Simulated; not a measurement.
BCl3 on the (111) surface of HfO2, space group Fm-3m (No. 225) (top face towards +c; held atoms: 1, 2, 3, 4, 5, 6, 7, 8, 9, 10, 11, 12, 13, 14, 15, 16), one molecule per 44.6 Å². Starting structure (heteroatom down, lowest atom Cl over a bridge Hf-O site; the molecule's atoms stand last):

```
CELL_PARAMETERS angstrom
7.17414 0.00000 0.00000
-3.58707 6.21299 0.00000
0.00000 0.00000 27.94708
ATOMIC_POSITIONS crystal
O 0.50000 0.50000 0.28626
O 0.50000 0.00000 0.28626
O 0.00000 0.50000 0.28626
O 0.00000 0.00000 0.28626
Hf 0.33333 0.16667 0.31246
Hf 0.33333 0.66667 0.31246
Hf 0.83333 0.16667 0.31246
Hf 0.83333 0.66667 0.31246
O 0.66667 0.33333 0.33865
O 0.66667 0.83333 0.33865
O 0.16667 0.33333 0.33865
O 0.16667 0.83333 0.33865
O 0.83333 0.66667 0.39105
O 0.83333 0.16667 0.39105
O 0.33333 0.66667 0.39105
O 0.33333 0.16667 0.39105
Hf 0.66667 0.33333 0.41700
Hf 0.66667 0.83333 0.41700
Hf 0.16667 0.33333 0.41700
Hf 0.16667 0.83333 0.41700
O 0.00000 0.50000 0.44362
O 0.00000 0.00000 0.44362
O 0.50000 0.50000 0.44362
O 0.50000 0.00000 0.44362
O 0.16667 0.83333 0.49418
O 0.16667 0.33333 0.49418
O 0.66667 0.83333 0.49418
O 0.66667 0.33333 0.49418
Hf 0.00000 0.50000 0.52051
Hf 0.00000 0.00000 0.52051
Hf 0.50000 0.50000 0.52051
Hf 0.50000 0.00000 0.52051
O 0.33333 0.66667 0.54900
O 0.33333 0.16667 0.54900
O 0.83333 0.66667 0.54900
O 0.83333 0.16667 0.54900
B 0.66667 0.08333 0.69642
Cl 0.52776 0.84023 0.72773
Cl 0.80557 0.32643 0.72773
Cl 0.66667 0.08333 0.63380
```

These are results of DFT PBE+D3(BJ), scalar-relativistic, plane waves, PAW, not measurements. Plane waves to 420 eV, a k mesh through Γ of 3×3×1 on the computed 40-atom cell and Gaussian smearing (0.05 eV); no spin polarisation. The cell repeats along c with a dipole correction in the vacuum.

E_ads is per molecule, from the clean relaxed slab and the free relaxed molecule; negative means bound; no zero-point or thermal terms, forces under 0.04 eV/Å, and the free molecule is spin-polarised where open-shell. Heights count from the highest slab atom.

Q: What does it relax to?

A: E_ads = -0.24 eV; the molecule stays whole. Final structure after 24 steps:

```xyz
40
Lattice="7.1741 0.0000 0.0000 -3.5871 6.2130 0.0000 0.0000 0.0000 27.9471" Properties=species:S:1:pos:R:3 pbc="T T T"
O     1.7935    3.1065    8.0000
O     3.5871    0.0000    8.0000
O    -1.7935    3.1065    8.0000
O     0.0000    0.0000    8.0000
Hf    1.7935    1.0355    8.7322
Hf    0.0000    4.1420    8.7322
Hf    5.3806    1.0355    8.7322
Hf    3.5871    4.1420    8.7322
O     3.5871    2.0710    9.4644
O     1.7935    5.1775    9.4644
O     0.0000    2.0710    9.4644
O    -1.7935    5.1775    9.4644
O     3.5871    4.1420   10.9288
O     5.3806    1.0355   10.9288
O     0.0000    4.1420   10.9288
O     1.7935    1.0355   10.9288
Hf    3.5878    2.0710   11.6554
Hf    1.7938    5.1778   11.6554
Hf    0.0005    2.0715   11.6546
Hf   -1.7934    5.1774   11.6509
O    -1.7943    3.1052   12.4009
O    -0.0025   -0.0007   12.3985
O     1.7967    3.1093   12.3952
O     3.5902    0.0004   12.3977
O    -1.7891    5.1827   13.8066
O     0.0105    2.0739   13.8076
O     1.7909    5.1751   13.8168
O     3.5816    2.0681   13.8142
Hf   -1.7901    3.1090   14.5490
Hf    0.0042    0.0016   14.5458
Hf    1.7954    3.1064   14.5460
Hf    3.5825   -0.0028   14.5469
O    -0.0057    4.1402   15.3434
O     1.7918    1.0325   15.3491
O     3.5951    4.1439   15.3402
O     5.3910    1.0435   15.3309
B     4.0014    0.4295   19.9021
Cl    3.3804   -1.1459   20.3326
Cl    3.9797    1.7351   21.0622
Cl    4.6527    0.7078   18.3037
```

Each end is the local minimum that its start leads to.

The reference crystal is the fluorite-type form of HfO2, which isn't its usual structure.

Wall times, where recorded: PBE+D3(BJ) cell relaxation (3 atoms), 2.6 s on 4 threads; PBE+D3(BJ) single point (3 runs, 4 to 40 atoms), 2.3 to 46 s each on 4 threads; PBE+D3(BJ) relaxation (3 runs, 36 to 40 atoms), 53 s to 33 min each on 4 to 8 threads. They ran on Intel Xeon 6975P-C (Granite Rapids) or Intel Xeon Platinum 8488C (Sapphire Rapids). Launch command of the longest: `dft run input.yaml --threads 4 --pin off --max-ram 10240MiB --backend cpu --events-out ev --progress --plain --runs-dir out`. Each time covers all that its run computed. The hosts were shared, so the times are rough. The program was a development build.
